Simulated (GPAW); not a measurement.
Na2Te in GPAW: convergence with k mesh

The system is Na2Te.

```
Te Na
1.0
     0.00000    3.65700    3.65700
     3.65700    0.00000    3.65700
     3.65700    3.65700    0.00000
Te Na
1 2
Direct
  0.00000 0.00000 0.00000
  0.75000 0.75000 0.75000
  0.25000 0.25000 0.25000
```

| Item | Value |
| --- | --- |
| Program | GPAW 26.7.0 |
| Task | convergence study |
| Functional | PBE |
| Potentials or basis | GPAW PAW data sets (gpaw-data 1.2.1) |
| Cutoff | 800 eV |
| Basis | pw |
| k mesh | 2 × 2 × 2 |
| Occupations | fermi-dirac, width 0.05 eV |
| Spin | no spin polarisation |

These are the settings of the first run; the series varies k mesh, with any setting tied to it.

Hardware: 1 thread of Arm Neoverse V1 (shared host).

```
   k mesh  energy less the tightest run, at zero smearing (meV/atom)  pressure (GPa)  gap on the mesh (eV)  SCF cycles  CPU time (s)  peak memory (GiB)
2 × 2 × 2                                                     139.59            1.01                 1.995           9           9.3               0.19
3 × 3 × 3                                                      16.59            0.25                 2.050           9            11                0.2
4 × 4 × 4                                                       2.54            0.15                 2.061           9            19               0.21
5 × 5 × 5                                                       0.46            0.13                 2.063           9            23               0.21
6 × 6 × 6                                                       0.09            0.13                 2.064           9            34               0.23
7 × 7 × 7                                                       0.02            0.13                 2.064           9            42               0.24
9 × 9 × 9                                                       0.00            0.13                 2.064           9            70               0.28
```

Against the tightest run, the energy stays within 1 meV/atom from 5 × 5 × 5 on; the pressure stays within 0.1 GPa from 4 × 4 × 4 on; the gap on the mesh stays within 0.01 eV from 4 × 4 × 4 on. Meshes of other sizes hit other points, so gaps and Fermi surfaces needn't settle smoothly. The tightest run that finished is the yardstick and may itself not be fully converged.

Caveat, for the tightest run too: spin-orbit coupling is left out, which moves the levels of the heavy elements; an odd mesh through Γ misses points on the zone boundary, where band edges often lie.
